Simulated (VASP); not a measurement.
# Li3BrO (Pm-3m) in VASP: convergence with SIGMA

Aim: find how far SIGMA must go before the results for Li3BrO settle, at PBE. This setting moves, with any that are tied to it; all else stays.

All numbers are computed with VASP 6.6.1; they aren't measurements. Logs are shortened: lines on timing, memory, paths and dates and some standing lists are left out, and cuts for length are marked.

**1. The structure**

The structure is cubic, space group Pm-3m (No. 221). Conventional cell: a = 4.056 Å, b = 4.056 Å, c = 4.056 Å, α = 90.00°, β = 90.00°, γ = 90.00°. Br (site symmetry m-3m) has 12 Li at 2.87 Å as nearest neighbours. O (site symmetry m-3m) is surrounded by 6 Li at 2.03 Å. Around Li (site symmetry 4/mmm) lie 2 O at 2.03 Å.

**2. With SIGMA 0.3 eV**

INCAR

```
ALGO = Fast
EDIFF = 1E-6
ENCUT = 520
GGA = PE
ISIF = 2
ISMEAR = 1
LASPH = T
LCHARG = F
LREAL = F
LWAVE = F
NELM = 60
PREC = Accurate
SIGMA = 0.3
```

KPOINTS

```
k-points
0
Gamma
  7 7 7
```

POSCAR

```
Li3BrO
1.0
    4.0560000000      0.0000000000      0.0000000000
    0.0000000000      4.0560000000      0.0000000000
    0.0000000000      0.0000000000      4.0560000000
Br O Li
1 1 3
Direct
    0.5000000000      0.5000000000      0.5000000000
    0.0000000000      0.0000000000      0.0000000000
    0.0000000000      0.0000000000      0.5000000000
    0.0000000000      0.5000000000      0.0000000000
    0.5000000000      0.0000000000      0.0000000000
```

Potentials or basis: VASP PAW PBE potentials, release 64 (Br, O, Li_sv).

Launch:

```console
$ cat potpaw_PBE.64/Br/POTCAR potpaw_PBE.64/O/POTCAR potpaw_PBE.64/Li_sv/POTCAR > POTCAR
$ mpirun -np 1 vasp_std > vasp.out
```

OUTCAR:

```text
EDIFF = 1E-6
   ENCUT = 520
   GGA = PE
   ISIF = 2
   ISMEAR = 1
   LASPH = T
   LREAL = F
   NELM = 60
   PREC = Accurate

 Found     20 irreducible k-points:

 Following reciprocal coordinates:
            Coordinates               Weight
  0.000000  0.000000  0.000000      1.000000
  0.142857  0.000000  0.000000      6.000000
  0.285714  0.000000  0.000000      6.000000
  0.428571  0.000000  0.000000      6.000000
  0.142857  0.142857  0.000000     12.000000
  0.285714  0.142857  0.000000     24.000000
   k-points           NKPTS =     20   k-points in BZ     NKDIM =     20   number of bands    NBANDS=     15
   number of dos      NEDOS =    301   number of ions     NIONS =      5
   total plane-waves  NPLWV =  27000
   dimension x,y,z NGX =    30 NGY =   30 NGZ =   30
   dimension x,y,z NGXF=    60 NGYF=   60 NGZF=   60
   ions per type =               1   1   3
   NGX,Y,Z   is equivalent  to a cutoff of  12.30, 12.30, 12.30 a.u.
   NGXF,Y,Z  is equivalent  to a cutoff of  24.59, 24.59, 24.59 a.u.
 SYSTEM =  unknown system
   PREC   = accura    normal or accurate (medium, high low for compatibility)
   ISTART =      0    job   : 0-new  1-cont  2-samecut
   ICHARG =      2    charge: 1-file 2-atom 10-const
   ISPIN  =      1    spin polarized calculation?
   LNONCOLLINEAR =      F non collinear calculations
   LSORBIT =      F    spin-orbit coupling
   LASPH  =      T    aspherical Exc in radial PAW
   ENCUT  =  520.0 eV  38.22 Ry    6.18 a.u.   7.54  7.54  7.54*2*pi/ulx,y,z
   NELM   =     60;   NELMIN=  2; NELMDL= -5     # of ELM steps
   EDIFF  = 0.1E-05   stopping-criterion for ELM
   LREAL  =      F    real-space projection
   EDIFFG = 0.1E-04   stopping-criterion for IOM
   NSW    =      0    number of steps for IOM
[... 53 lines left out ...]

 k-point     1 :       0.0000    0.0000    0.0000
  band No.  band energies     occupation
      1     -42.3972      2.00000
      2     -42.3548      2.00000
      3     -42.3548      2.00000
      4     -13.4890      2.00000
      5     -12.6834      2.00000
      6      -1.2317      2.00000
      7      -1.2317      2.00000
      8      -1.2317      2.00000
      9       1.1733      2.06597
     10       1.1733      2.06597
     11       1.1733      2.06597
     12       5.6574     -0.00000
     13       7.6978      0.00000
     14       7.6978      0.00000
[... 77 lines left out ...]
      2     -42.3616      2.00000
      3     -42.3560      2.00000
      4     -13.3502      2.00000
      5     -12.8053      2.00000
      6      -1.7401      2.00000
      7      -1.0885      2.00000
      8      -0.8198      2.00000
      9       0.5356      2.00001
     10       0.8287      2.00218
     11       1.1826      2.06778
     12       6.7301     -0.00000
     13       7.8909      0.00000
     14       9.5773      0.00000
     15      10.0130      0.00000

 [... further k-points ...]

------------------------ aborting loop because EDIFF is reached ----------------------------------------

  FORCE on cell =-STRESS in cart. coord.  units (eV):
  Direction    XX          YY          ZZ          XY          YZ          ZX
  --------------------------------------------------------------------------------------
  -------------------------------------------------------------------------------------
  Total       -1.0212220     -1.0212220     -1.0212220      0.0000000      0.0000000     -0.0000000
  in kB      -24.5209283    -24.5209283    -24.5209283      0.0000000      0.0000000     -0.0000000
  external PRESSURE =     -24.5209283 kB  Pullay stress =       0.0000000 kB

 VOLUME and BASIS-vectors are now :
 -----------------------------------------------------------------------------
  energy-cutoff  :      520.00
  volume of cell :       66.73
      direct lattice vectors                 reciprocal lattice vectors
     4.056000000  0.000000000  0.000000000     0.246548323  0.000000000  0.000000000
     0.000000000  4.056000000  0.000000000     0.000000000  0.246548323  0.000000000
     0.000000000  0.000000000  4.056000000     0.000000000  0.000000000  0.246548323

 POSITION                                       TOTAL-FORCE (eV/Angst)
 -----------------------------------------------------------------------------------
      2.02800      2.02800      2.02800         0.000000      0.000000      0.000000
      0.00000      0.00000      0.00000         0.000000      0.000000      0.000000
      0.00000      0.00000      2.02800         0.000000      0.000000      0.000000
      0.00000      2.02800      0.00000         0.000000      0.000000      0.000000
      2.02800      0.00000      0.00000         0.000000      0.000000      0.000000
 -----------------------------------------------------------------------------------
    total drift:                                0.000000     -0.000000      0.000000

  FREE ENERGIE OF THE ION-ELECTRON SYSTEM (eV)
  ---------------------------------------------------
  free  energy   TOTEN  =       -20.8274922240 eV

  energy  without entropy=      -20.8577059767  energy(sigma->0) =      -20.83756347
```

OSZICAR:

```text
N       E                     dE             d eps       ncg     rms          rms(c)
DAV:   1     0.127892126241E+03    0.12789E+03   -0.10442E+04   600   0.149E+03
DAV:   2    -0.913283980016E+01   -0.13702E+03   -0.13331E+03   769   0.319E+02
DAV:   3    -0.243914701435E+02   -0.15259E+02   -0.15220E+02  1163   0.810E+01
DAV:   4    -0.247444401278E+02   -0.35297E+00   -0.35290E+00   784   0.161E+01
[... 18 lines left out ...]
RMM:  23    -0.208275374555E+02    0.34505E-05   -0.93685E-06   827   0.190E-02    0.614E-02
RMM:  24    -0.208275254844E+02    0.11971E-04   -0.10642E-05   846   0.176E-02    0.582E-02
RMM:  25    -0.208275028573E+02    0.22627E-04   -0.56898E-05   969   0.347E-02    0.433E-02
RMM:  26    -0.208274931873E+02    0.96700E-05   -0.31466E-05   888   0.302E-02    0.230E-02
RMM:  27    -0.208274922240E+02    0.96324E-06   -0.79184E-06   739   0.160E-02
   1 F= -.20827492E+02 E0= -.20837563E+02  d E =0.302138E-01
```

It took 23 s on 1 thread of Intel Xeon 6975P-C (Granite Rapids), shared host; peak memory 0.17 GiB.

What came out:

| Property | Result |
| --- | --- |
| Free energy | -20.8275 eV |
| Band gap on the k mesh | 4.12 eV, indirect (least direct gap 4.48 eV) |

**3. With SIGMA 0.2 eV**

Changes to INCAR since step 2:

```diff
@@ -12,2 +12,2 @@
 PREC = Accurate
-SIGMA = 0.3
+SIGMA = 0.2
```

KPOINTS is that of step 2.

POSCAR is that of step 2.

Potentials or basis: VASP PAW PBE potentials, release 64 (Br, O, Li_sv).

Launch:

```console
$ cat potpaw_PBE.64/Br/POTCAR potpaw_PBE.64/O/POTCAR potpaw_PBE.64/Li_sv/POTCAR > POTCAR
$ mpirun -np 1 vasp_std > vasp.out
```

Run time: 28 s. Hardware: 1 thread of Intel Xeon 6975P-C (Granite Rapids), shared host; peak memory 0.16 GiB.

What came out:

```yaml
Free_energy: -20.8359 eV
Band_gap_on_the_k_mesh: 4.12 eV, indirect (least direct gap 4.48 eV)
```

**4. With SIGMA 0.15 eV**

Changes to INCAR since step 3:

```diff
@@ -12,2 +12,2 @@
 PREC = Accurate
-SIGMA = 0.2
+SIGMA = 0.15
```

KPOINTS is that of step 3.

POSCAR is that of step 3.

Launch:

```console
$ cat potpaw_PBE.64/Br/POTCAR potpaw_PBE.64/O/POTCAR potpaw_PBE.64/Li_sv/POTCAR > POTCAR
$ mpirun -np 1 vasp_std > vasp.out
```

Wall time 22 s (1 thread of Intel Xeon 6975P-C (Granite Rapids), shared host); peak memory 0.16 GiB.

Results:

```
Free energy            : -20.8387 eV
Band gap on the k mesh : 4.12 eV, indirect (least direct gap 4.48 eV)
```

**5. With SIGMA 0.1 eV**

Changes to INCAR since step 4:

```diff
@@ -12,2 +12,2 @@
 PREC = Accurate
-SIGMA = 0.15
+SIGMA = 0.1
```

KPOINTS is that of step 4.

POSCAR is that of step 4.

Launch:

```console
$ cat potpaw_PBE.64/Br/POTCAR potpaw_PBE.64/O/POTCAR potpaw_PBE.64/Li_sv/POTCAR > POTCAR
$ mpirun -np 1 vasp_std > vasp.out
```

Run time: 22 s. Hardware: 1 thread of Intel Xeon 6975P-C (Granite Rapids), shared host; peak memory 0.16 GiB.

What came out:

```yaml
Free_energy: -20.8400 eV
Band_gap_on_the_k_mesh: 4.12 eV, indirect (least direct gap 4.47 eV)
```

**6. With SIGMA 0.05 eV**

Changes to INCAR since step 5:

```diff
@@ -12,2 +12,2 @@
 PREC = Accurate
-SIGMA = 0.1
+SIGMA = 0.05
```

KPOINTS is that of step 5.

POSCAR is that of step 5.

Potentials or basis: VASP PAW PBE potentials, release 64 (Br, O, Li_sv).

Launch:

```console
$ cat potpaw_PBE.64/Br/POTCAR potpaw_PBE.64/O/POTCAR potpaw_PBE.64/Li_sv/POTCAR > POTCAR
$ mpirun -np 1 vasp_std > vasp.out
```

It took 22 s on 1 thread of Intel Xeon 6975P-C (Granite Rapids), shared host; peak memory 0.16 GiB.

What came out:

```
Free energy            : -20.8401 eV
Band gap on the k mesh : 4.12 eV, indirect (least direct gap 4.47 eV)
```

**7. With SIGMA 0.02 eV**

Changes to INCAR since step 6:

```diff
@@ -12,2 +12,2 @@
 PREC = Accurate
-SIGMA = 0.05
+SIGMA = 0.02
```

KPOINTS is that of step 6.

POSCAR is that of step 6.

Launch:

```console
$ cat potpaw_PBE.64/Br/POTCAR potpaw_PBE.64/O/POTCAR potpaw_PBE.64/Li_sv/POTCAR > POTCAR
$ mpirun -np 1 vasp_std > vasp.out
```

It took 27 s on 1 thread of Intel Xeon 6975P-C (Granite Rapids), shared host; peak memory 0.17 GiB.

Results:

```yaml
Free_energy: -20.8402 eV
Band_gap_on_the_k_mesh: 4.12 eV, indirect (least direct gap 4.47 eV)
```

**8. With SIGMA 0.01 eV**

Changes to INCAR since step 7:

```diff
@@ -12,2 +12,2 @@
 PREC = Accurate
-SIGMA = 0.02
+SIGMA = 0.01
```

KPOINTS is that of step 7.

POSCAR is that of step 7.

Launch:

```console
$ cat potpaw_PBE.64/Br/POTCAR potpaw_PBE.64/O/POTCAR potpaw_PBE.64/Li_sv/POTCAR > POTCAR
$ mpirun -np 1 vasp_std > vasp.out
```

Wall time 20 s (1 thread of Intel Xeon 6975P-C (Granite Rapids), shared host); peak memory 0.17 GiB.

Results (log left out):

```yaml
Free_energy: -20.8402 eV
Band_gap_on_the_k_mesh: 4.12 eV, indirect (least direct gap 4.47 eV)
```

**9. Summary**

```tsv
SIGMA	energy less the tightest run, at zero smearing (meV/atom)	gap on the mesh (eV)	SCF cycles	CPU time (s)	peak memory (GiB)
0.3 eV	0.53	4.120	27	22	0.17
0.2 eV	-0.01	4.119	29	27	0.16
0.15 eV	-0.17	4.120	25	21	0.16
0.1 eV	0.01	4.117	26	21	0.16
0.05 eV	0.01	4.116	28	22	0.16
0.02 eV	0.00	4.117	29	26	0.17
0.01 eV	0.00	4.118	25	20	0.17
```

Against the tightest run, the energy stays within 1 meV/atom from 0.3 eV on; the gap on the mesh stays within 0.01 eV from 0.3 eV on. The tightest run that finished is the yardstick and may itself not be fully converged.

Caveats: the cutoff is under 1.25 times the usual one of these potentials, so pressure, stress and relaxed cells hold a basis-set (Pulay) error; an odd mesh through Γ misses points on the zone boundary, where band edges often lie.
